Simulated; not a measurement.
**Ga2Cu: what changed settings do**

All trials start from this input:

```yaml
crystal:
  lattice:
    - [2.83, 0.0, 0.0]
    - [0.0, 2.83, 0.0]
    - [0.0, 0.0, 5.839]
  atoms:
    - { symbol: Ga, position: [0.5, 0.5, 0.295] }
    - { symbol: Ga, position: [0.5, 0.5, 0.705] }
    - { symbol: Cu, position: [0.0, 0.0, 0.0] }
basis:
  ecutwfc: 420
kpoints:
  mp_grid: { grid: [6, 6, 4] }
hamiltonian:
  xc: pbe
scf:
  occupations: { method: gaussian, width: 0.1 }
output:
  forces: true
  stress: true
  eigenvalues: true
```

Command:

```bash
dft run input.yaml --threads 1 --pin off --max-ram 1331MiB --backend cpu --events-out ev --progress --plain --runs-dir out
```

The run converges in 7 SCF iterations on 30 irreducible k-points: pressure 0.91 GPa, largest force 0.929 eV/Å, no gap.

Settings here are deliberately varied, not converged. Each trial's input is given as a difference from the reference's; energies are extrapolated to zero smearing where there is one, and pressure is positive in compression. Charged cells sit in a uniform background, and their pressures hang on that convention.

**Question.** Trial 1:

```diff
 hamiltonian:
+  hubbard: { sites: [{ species: Ga, l: d, u_eff: 5.0 }] }
 scf:
+  n_extra_bands: 1
+  max_iter: 79
```

What happens?

**Answer.** The run converges in 11 SCF iterations on 30 irreducible k-points: pressure 1.31 GPa, largest force 0.966 eV/Å, no gap. It warns that the count of filled bands differs between k-points. Under a U the state reached may not be the lowest.

**Question.** Trial 2:

```diff
 basis:
+  ecutrho_ratio: 8
 kpoints:
-  mp_grid: { grid: [6, 6, 4] }
+  mp_grid: { kspacing: 0.87 }
 scf:
+  n_extra_bands: 8
+dielectric:
+  field_mesh: kpoints
```

How does this run end?

**Answer.** The program refuses the input:

```text
Error: dielectric: with output.stress: true / relax.cell: / md.ensemble: npt_langevin / elastic: — a dielectric run assembles no stress — the request is not carried onto its reference SCF, so the run would end without the tensor the deck asked for; drop the stress request and compute the stress in a separate scf run of the same crystal
```

Next try, with these keys changed back:

```diff
-dielectric:
-  field_mesh: kpoints
```

The run converges in 6 SCF iterations on 6 irreducible k-points: energy 195 meV per atom above the reference, pressure 2.58 GPa, largest force 1.177 eV/Å, no gap.

**Question.** Trial 3:

```diff
 basis:
-  ecutwfc: 420
+  ecutwfc: "21 Ha"
 scf:
+  max_iter: 60
```

What happens?

**Answer.** The run converges in 9 SCF iterations on 30 irreducible k-points: energy 2.07 meV per atom below the reference, pressure 0.91 GPa, largest force 0.930 eV/Å, no gap.

**Question.** Trial 4:

```diff
+total_charge: 0.1
 kpoints:
-  mp_grid: { grid: [6, 6, 4] }
+  mp_grid: { grid: [4, 4, 2] }
 hamiltonian:
-  xc: pbe
+  xc: pbesol
```

What does the program give?

**Answer.** The run converges in 8 SCF iterations on 12 irreducible k-points: pressure -1.37 GPa (with the neutralising background of the charged cell), largest force 1.310 eV/Å, no gap.

**Question.** Trial 5:

```diff
 basis:
-  ecutwfc: 420
+  ecutwfc: "21 Ha"
 kpoints:
-  mp_grid: { grid: [6, 6, 4] }
+  mp_grid: { grid: [4, 4, 2] }
```

What happens?

**Answer.** The run converges in 7 SCF iterations on 12 irreducible k-points: energy 6.27 meV per atom below the reference, pressure 2.68 GPa, largest force 1.022 eV/Å, no gap.

**Question.** Trial 6:

```diff
 basis:
-  ecutwfc: 420
+  ecutwfc: "11 Ha"
 kpoints:
-  mp_grid: { grid: [6, 6, 4] }
+  mp_grid: { grid: [1, 1, 1] }
 hamiltonian:
-  xc: pbe
+  xc: rpbe
 scf:
-  occupations: { method: gaussian, width: 0.1 }
+  occupations: { method: tetrahedron, width: 0.05 }
+  mixing: { beta: 0.38, ndim: 2, preconditioner: ldos }
+  initial_density: { chi_scale: 0, normalization: atom }
+  max_iter: 80
+  convergence: { dr2_threshold: "1e-5 eV" }
```

What does the program give?

**Answer.** The run converges in 36 SCF iterations on 1 irreducible k-point: pressure -12.61 GPa, largest force 3.994 eV/Å, no gap. It warns that the cutoff lies under the recommended one, 420 eV for these potentials; that the SCF threshold is loose for the forces; that the smearing width isn't read; that the SCF threshold is loose for the stress; that the tetrahedra were set aside for another filling of the bands. Forces of RPBE on these PAW sets can be off by 10 %.

**Question.** Trial 7:

```diff
 basis:
-  ecutwfc: 420
+  ecutwfc: "38 Ry"
 scf:
-  occupations: { method: gaussian, width: 0.1 }
+  occupations: { method: tetrahedron_uncorrected }
+  convergence: { dr2_threshold: "1e-9 eV" }
```

What does the program give?

**Answer.** The run converges in 10 SCF iterations on 30 irreducible k-points: energy 85.5 meV per atom above the reference, pressure 1.54 GPa, largest force 0.845 eV/Å, no gap. It warns that the printed bands weren't solved further after the SCF; that the SCF threshold is loose for the stress.

**Question.** Trial 8:

```diff
 hamiltonian:
-  xc: pbe
+  xc: 3
 scf:
+  max_iter: 83
+relax:
+  adjacent_minimum: "off"
+  f_tol: tight
```

What does the program give?

**Answer.** The program refuses the input:

```text
Error: YAML parse error: error: line 15 column 7: hamiltonian.xc: expected a functional name (`lda`, `pbe`, `pbesol`, `rpbe`, `revpbe`, `blyp`, `pbe0`, `revpbe0`, `b3lyp`, `b3lyp5`, `hse06`, `wpbeh`, `hiss`, `lc_wpbe`, `cam_b3lyp`, `hf`, `r2scan` …), a composition map {exchange, correlation, exx} …
```

Next try, with these keys changed back:

```diff
 hamiltonian:
-  xc: 3
+  xc: pbe
```

The program refuses the input:

```text
Error: YAML parse error: error: line 25 column 10: expected `<number> [<unit>]`, got `tight`
```

**Question.** Trial 9:

```diff
-basis:
-  ecutwfc: 420
+basis: {}
 kpoints:
-  mp_grid: { grid: [6, 6, 4] }
+  mp_grid: { grid: [4, 4, 2], shift: [0, 0, 0.5] }
```

How does this run end?

**Answer.** The run converges in 6 SCF iterations on 6 irreducible k-points: energy 59.2 meV per atom below the reference, pressure 1.68 GPa, largest force 1.020 eV/Å, no gap.

**Question.** Trial 10:

```diff
-basis:
-  ecutwfc: 420
+basis: {}
 hamiltonian:
+  pseudopotentials: { kind: nc }
```

What does the program give?

**Answer.** The run converges in 10 SCF iterations on 30 irreducible k-points: at 1252 eV, the cutoff that these potentials take when none is typed, pressure 1.01 GPa, largest force 0.938 eV/Å, no gap.

Wall-clock times with 3 atoms in the input, where recorded: PBEsol single point, 4 s; RPBE single point, 4.5 s; PBE single point (7 runs), 2.4 to 18 s each; PBE+U single point, 13 s. They ran on one thread (processor not recorded). Each time covers all that its run computed. The program was a development build.
